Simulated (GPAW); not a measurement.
# ZrO2 (P4_2/nmc) in GPAW: band structure with PBE

Aim: the band structure of ZrO2 with PBE.

Everything below comes from runs of GPAW 26.7.0. Logs are shortened: lines on timing, memory, paths and dates and some standing lists are left out, and cuts for length are marked. The log counts tension as positive stress, the text compression.

### 1 The structure

It takes space group P4_2/nmc (No. 137, tetragonal). Conventional cell: a = 3.596 Å, b = 3.596 Å, c = 5.177 Å, α = 90.00°, β = 90.00°, γ = 90.00°. Around Zr (site symmetry -4m2) lie 8 O at 2.08 to 2.37 Å. O (site symmetry 2mm) has 4 Zr at 2.08 to 2.37 Å as nearest neighbours.

### 2 Band structure, PBE

File run.py:

```python
from ase.dft.bandgap import bandgap
from ase.io import read, write
from ase.units import GPa
from gpaw import GPAW, PW

atoms = read('POSCAR')

calc = GPAW(mode=PW(800),
            xc='PBE',
            kpts={'size': (7, 7, 5), 'gamma': True},
            occupations={'name': 'fermi-dirac', 'width': 0.05},
            nbands=43,
            convergence={'density': 1e-05, 'energy': 1e-05},
            maxiter=150,
            txt='gpaw.txt')
atoms.calc = calc
energy = atoms.get_potential_energy()
forces = atoms.get_forces()
stress = atoms.get_stress()
calc.write('gs.gpw')
write('result.traj', atoms)
print(f'Energy: {energy:.6f} eV')
print('Forces (eV/A):')
print(forces.round(4))
print('Stress (GPa):', (stress / GPa).round(3))
print('Fermi level:', round(calc.get_fermi_level(), 4), 'eV')
print(f'Gap: {bandgap(calc)[0]:.4f} eV, direct: {bandgap(calc, direct=True)[0]:.4f} eV')

path = atoms.cell.bandpath('GXMGZRAZ,XR,MA', npoints=80, eps=1e-4)
bs_calc = calc.fixed_density(kpts=path, symmetry='off', nbands=61,
                             convergence={'bands': 'CBM+6.0', 'eigenstates': 1e-6}, txt='bands.txt')
bs = bs_calc.band_structure()
bs.write('bs.json')
print(f'Gap on the path: {bandgap(bs_calc)[0]:.4f} eV')
```

File POSCAR:

```
ZrO2
1.0
    3.5961000000      0.0000000000      0.0000000000
    0.0000000000      3.5961000000      0.0000000000
    0.0000000000      0.0000000000      5.1770000000
Zr O
2 4
Direct
    0.5000000000      0.5000000000      0.5000000000
    0.0000000000      0.0000000000      0.0000000000
    0.5000000000      0.0000000000      0.7970000000
    0.5000000000      0.0000000000      0.2970000000
    0.0000000000      0.5000000000      0.7030000000
    0.0000000000      0.5000000000      0.2030000000
```

Potentials or basis: GPAW PAW data sets (gpaw-data 1.2.1), pw.

Launch:

```sh
$ OMP_NUM_THREADS=1 python run.py
```

gpaw.txt:

```text
__  _  _
 | _ |_)|_||  |
 |__||  | ||/\| - 26.7.0

Input parameters:
  mode=PW(ecut=800.0),
  convergence={'density': 1e-05, 'energy': 1e-05},
  kpts=MonkhorstPack(size=(7, 7, 5), gamma=True),
  maxiter=150,
  nbands=43,
  occupations=Occupations(name='fermi-dirac', width=0.05),
  xc=XC(name='PBE')

Diagonalizing LCAO Hamiltonian
Converting LCAO to pw mode
   .--------.
  /|        |
 * |        |
 |O| O      |
 | |   Zr   |
 | |        |
 |O.-O------.
 |/        /
 Zr-------*

Atoms  # Å, Bohr magnetons
|   | symbol |        x |        y |        z |    initial magnetic moments |
|---|--------|----------|----------|----------|-----------------------------|
| 0 |     Zr | 1.798050 | 1.798050 | 2.588500 | ( 0.0000,  0.0000,  0.0000) |
| 1 |     Zr | 0.000000 | 0.000000 | 0.000000 | ( 0.0000,  0.0000,  0.0000) |
| 2 |      O | 1.798050 | 0.000000 | 4.126069 | ( 0.0000,  0.0000,  0.0000) |
| 3 |      O | 1.798050 | 0.000000 | 1.537569 | ( 0.0000,  0.0000,  0.0000) |
| 4 |      O | 0.000000 | 1.798050 | 3.639431 | ( 0.0000,  0.0000,  0.0000) |
| 5 |      O | 0.000000 | 1.798050 | 1.050931 | ( 0.0000,  0.0000,  0.0000) |

Unit cell  # Å
| periodic |        x |        y |        z |  lengths |    angles |
|----------|----------|----------|----------|----------|-----------|
|      yes | 3.596100 | 0.000000 | 0.000000 | 3.596100 | 90.000000 |
|      yes | 0.000000 | 3.596100 | 0.000000 | 3.596100 | 90.000000 |
|      yes | 0.000000 | 0.000000 | 5.177000 | 5.177000 | 90.000000 |

Number of symmetries: 8
Symmetry operations  # r_c * U_cc + t_c -> r_c
|   | kind |            matrix            |
|---|------|------------------------------|
| 0 |  E   |  1, 0, 0,  0, 1, 0,  0, 0, 1 |
| 1 |  σ   |  1, 0, 0,  0,-1, 0,  0, 0, 1 |
| 2 |  C2  |  0, 1, 0,  1, 0, 0,  0, 0,-1 |
| 3 |  S4  |  0, 1, 0, -1, 0, 0,  0, 0,-1 |
| 4 |  S4  |  0,-1, 0,  1, 0, 0,  0, 0,-1 |
| 5 |  C2  |  0,-1, 0, -1, 0, 0,  0, 0,-1 |
| 6 |  σ   | -1, 0, 0,  0, 1, 0,  0, 0, 1 |
| 7 |  C2  | -1, 0, 0,  0,-1, 0,  0, 0, 1 |

BZ-sampling:
  Number of BZ points: 245
  Number of IBZ points: 30

  Monkhorst-Pack size: [7, 7, 5]
  Monkhorst-Pack shift: [0, 0, 0]

K-points  # in reciprocal-cell coordinates
|     |                                coordinates |     weight |
|-----|--------------------------------------------|------------|
|   0 | (  0.00000000,   0.00000000,   0.00000000) | 0.00408163 |
|   1 | (  0.00000000,   0.00000000,   0.20000000) | 0.00816327 |
|   2 | (  0.00000000,   0.00000000,   0.40000000) | 0.00816327 |
|   3 | (  0.14285714,   0.00000000,   0.00000000) | 0.01632653 |
|   4 | (  0.14285714,   0.00000000,   0.20000000) | 0.03265306 |
|   5 | (  0.14285714,   0.00000000,   0.40000000) | 0.03265306 |
|   6 | (  0.14285714,   0.14285714,   0.00000000) | 0.01632653 |
|   7 | (  0.14285714,   0.14285714,   0.20000000) | 0.03265306 |
|   8 | (  0.14285714,   0.14285714,   0.40000000) | 0.03265306 |
|   9 | (  0.28571429,   0.00000000,   0.00000000) | 0.01632653 |
| ... |                                            |            |
|  29 | (  0.42857143,   0.42857143,   0.40000000) | 0.03265306 |

Plane wave coefficients: 3483
Cutoff: 800.0 eV

Spin-components: 1 (collinear spins)
Bands:           43
Projectors:      32
Spin-degeneracy: 2
Datatype:        complex128

Parallelization:
  kpt:    1
  domain: 1
  band:   1

Density:
  Valence electrons: 48.0
  Components: 1
  Grid points: [24 24 35]
  Charge: 0.0  # |e|

Potential:
  Grid points: [24 24 35]

species:
  Zr:
    name:    Zirconium
    Z:       40.0
    valence: 12
    core:    28
    charge:  0.0  # [|e|]
    compensation charges:
      type: gauss
      rc: 0.40  # [Å]
      lmax: 2
    cutoffs:
      filter: 2.39  # [Å]
      core: 1.59  # [Å]
    projectors
    | kind |    occ | energy [eV] | rcut [Å] |
    |------|--------|-------------|----------|
    |   4s |  2.000 |     -54.478 |    1.323 |
    |   5s |  2.000 |      -4.438 |    1.323 |
    |   4p |  6.000 |     -32.467 |    1.334 |
    |   5p |  0.000 |      -1.470 |    1.334 |
    |   4d |  2.000 |      -3.600 |    1.244 |
    |    d |        |      23.611 |    1.244 |

    Using partial waves for Zr as LCAO basis

  O:
    name:    Oxygen
    Z:       8.0
    valence: 6
    core:    2
    charge:  0.0  # [|e|]
    compensation charges:
      type: gauss
      rc: 0.21  # [Å]
      lmax: 2
    cutoffs:
      filter: 1.17  # [Å]
      core: 0.83  # [Å]
    projectors
    | kind |    occ | energy [eV] | rcut [Å] |
    |------|--------|-------------|----------|
    |   2s |  2.000 |     -23.961 |    0.688 |
    |   2p |  4.000 |      -9.029 |    0.598 |
    |    s |        |       3.251 |    0.688 |
    |    p |        |      18.182 |    0.598 |
    |    d |        |       0.000 |    0.619 |

    Using partial waves for O as LCAO basis

Reference energy: -203950.551675  # eV

eigensolver:
  PPCG
  Converge bands: occupied
  niter=2

density mixing:
  MSR1-Mixer
  Pratt-step length: 0.05
  Maximum mixing coefficient: 0.75
  Old densities: 10
  SVD Regularization: 0.005
  Good broyden scale: 1.0
  Trust region scale: 1.0
  Backstep threshold: 4.0
  History deletion threshold: 6.0
  Fourier metric: weight=20.0, sigma=0.015

occupation numbers:
  Fermi-Dirac:
    width: 0.0500  # eV

poisson solver:
  ecut: 6400.0  # eV

xc functional:
  name: PBE with 2 nearest neighbor stencil

convergence criteria:
- Maximum integral of absolute [dens]ity change: 1e-05 electrons / valence electron
- Maximum [total energy] change in last 3 cyles: 1e-05 eV / valence electron
- Maximum integral of absolute [eigenst]ate change: 4e-08 eV^2 / valence electron
maximum number of iterations: 150

SCF iterations
|iter     | |      energy | eigst |  dens |
|---------|-|-------------|-------|-------|
|iter:   1| |  -64.097892 | +0.32 |       |
|iter:   2| |  -61.827699 | -1.31 | -0.80 |
|iter:   3| |  -56.176442 | -0.55 | -0.86 |
|iter:   4| |  -56.172173 | -2.30 | -1.47 |
|iter:   5| |  -56.192809 | -2.61 | -1.70 |
|iter:   6| |  -56.191231 | -3.92 | -2.66 |
|iter:   7| |  -56.191285 | -5.42 | -3.27 |
|iter:   8| |  -56.191296c| -6.35 | -3.68 |
|iter:   9| |  -56.191296c| -7.81c| -4.64 |
|iter:  10| |  -56.191296c| -8.07c| -5.06c|

Converged in 10 steps
Energy contributions relative to reference atoms: (reference = -203950.551675)

Energy contributions:
  Kinetic:          52.656829
  Coulomb:         -60.676857
  Zero:              1.249212
  External:          0.000000
  Xc:              -49.420481
  Entropy:          -0.000000
  Spinorbit:         0.000000
  ----------------------------
  Free energy:     -56.191296
  Extrapolated:    -56.191296

dipole moment: (-33.299750, -33.299750, -18.922644)  # |e|*Ang

Fermi level: 8.445
Eigenvalues  # (at kpt = [0.000, 0.000, 0.000])
| band index |      eig [eV] | occ [0-2] |
|------------|---------------|-----------|
|          0 |       -40.073 |     2.000 |
|        ... |               |           |
|         16 |         4.907 |     2.000 |
|         17 |         4.907 |     2.000 |
|         18 |         6.109 |     2.000 |
|         19 |         6.109 |     2.000 |
|         20 |         6.836 |     2.000 |
|         21 |         7.258 |     2.000 |
[... 8 lines left out ...]
|         30 |        15.369 |     0.000 |
|         31 |        15.369 |     0.000 |
|        ... |               |           |
|         42 |        24.823 |     0.000 |

Gap: 4.015 eV
Transition (v -> c):
  (s=0, k=12, n=23, [0.29, 0.14, 0.00]) -> (s=0, k=0, n=24, [0.00, 0.00, 0.00])
Direct/indirect transitions are different
Direct gap: 4.124 eV
Transition at: (s=0, k=0, n=23, [0.00, 0.00, 0.00])

Forces  # eV/Ang
|       x |       y |        z |
|---------|---------|----------|
| 0.00000 | 0.00000 |  0.00000 |  # Zr   0
| 0.00000 | 0.00000 |  0.00000 |  # Zr   1
| 0.00000 | 0.00000 |  0.08076 |  # O    2
| 0.00000 | 0.00000 |  0.08066 |  # O    3
| 0.00000 | 0.00000 | -0.08066 |  # O    4
| 0.00000 | 0.00000 | -0.08076 |  # O    5

Stress tensor  # eV/Ang^3
|         x |         y |         z |
|-----------|-----------|-----------|
| -0.017696 |  0.000000 |  0.000000 |
|  0.000000 | -0.017696 |  0.000000 |
|  0.000000 |  0.000000 | -0.024573 |

# Writing to gs.gpw (mode='')
```

It took 3.6 min on 1 thread of Arm Neoverse V2, shared host; peak memory 0.66 GiB.

Results:

* Free energy: -56.1913 eV
* Pressure: 3.2 GPa
* Largest force: 0.081 eV/Å
* Band gap on the k mesh: 4.01 eV, indirect (least direct gap 4.12 eV)
* Band gap along the path: 4.01 eV, indirect (least direct gap 4.12 eV)

Forces in eV/Å, atoms in the order of the input:
```
Zr   0.000  0.000  0.000
Zr   0.000  0.000  0.000
O    0.000  0.000  0.081
O    0.000  0.000  0.081
O    0.000  0.000 -0.081
O    0.000  0.000 -0.081
```

Levels at the corners of the path, in eV from the valence-band top:
```
point  band 20  band 21  band 22  band 23  band 24  band 25  band 26  band 27  band 28  band 29
    Γ    -1.27    -0.54    -0.12    -0.12    -0.12     4.01     4.53     5.12     5.27     6.61
    X    -2.10    -1.45    -1.45    -0.12    -0.12     4.43     4.43     5.38     5.38     6.74
    M    -1.12    -0.86    -0.86    -0.29    -0.29     5.12     5.12     5.33     5.33     6.30
    Γ    -1.27    -0.54    -0.12    -0.12    -0.12     4.01     4.53     5.12     5.27     6.61
    Z    -2.67    -0.50    -0.50    -0.03    -0.03     4.58     4.58     5.15     5.15     8.39
    R    -1.87    -1.28    -1.28    -0.91    -0.91     4.55     4.55     4.81     4.81     6.50
    A    -1.82    -1.38    -1.38    -0.04    -0.04     5.17     5.17     5.58     5.58     6.53
    Z    -2.67    -0.50    -0.50    -0.03    -0.03     4.58     4.58     5.15     5.15     8.39
    X    -2.10    -1.45    -1.45    -0.12    -0.12     4.43     4.43     5.38     5.38     6.74
    R    -1.87    -1.28    -1.28    -0.91    -0.91     4.55     4.55     4.81     4.81     6.50
    M    -1.12    -0.86    -0.86    -0.29    -0.29     5.12     5.12     5.33     5.33     6.30
    A    -1.82    -1.38    -1.38    -0.04    -0.04     5.17     5.17     5.58     5.58     6.53
```

PBE gaps usually lie below the measured ones, often by a third to a half.
